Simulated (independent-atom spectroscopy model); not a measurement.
# X-ray optical constants of EuZnGe

Material: EuZnGe, density 7.007 g/cm³ (from a DFT-relaxed cell). With n = 1 − δ + iβ, δ and β are computed by summing Henke factors over the formula unit; they are rough near edges. The attenuation length counts photoabsorption alone, and no critical angle is given where β exceeds 0.3 δ.

Input settings:

```yaml
task: "optics"
elements: ["Eu", "Zn", "Ge"]
counts: [1, 1, 1]
density: 7.007   # g/cm^3
photon_energy: [96.5, 303.0, 392.4, 420.0, 524.9, 1740.0, 5414.7, 6050.0]   # eV
```

```
hν (eV)          δ          β  attenuation length (μm)  critical angle (°)
   96.5  1.934e-02  2.941e-02                   0.0348                   –
    303  6.935e-03  3.949e-03                   0.0825                   –
  392.4  4.523e-03  2.136e-03                    0.118                   –
    420  4.043e-03  1.783e-03                    0.132                   –
  524.9  2.712e-03  9.528e-04                    0.197                   –
   1740  3.607e-04  1.614e-04                    0.351                   –
 5414.7  4.049e-05  3.039e-06                     6.00               0.516
   6050  3.199e-05  2.036e-06                     8.01               0.458
```

The total electron density is 1.82 per Å³.
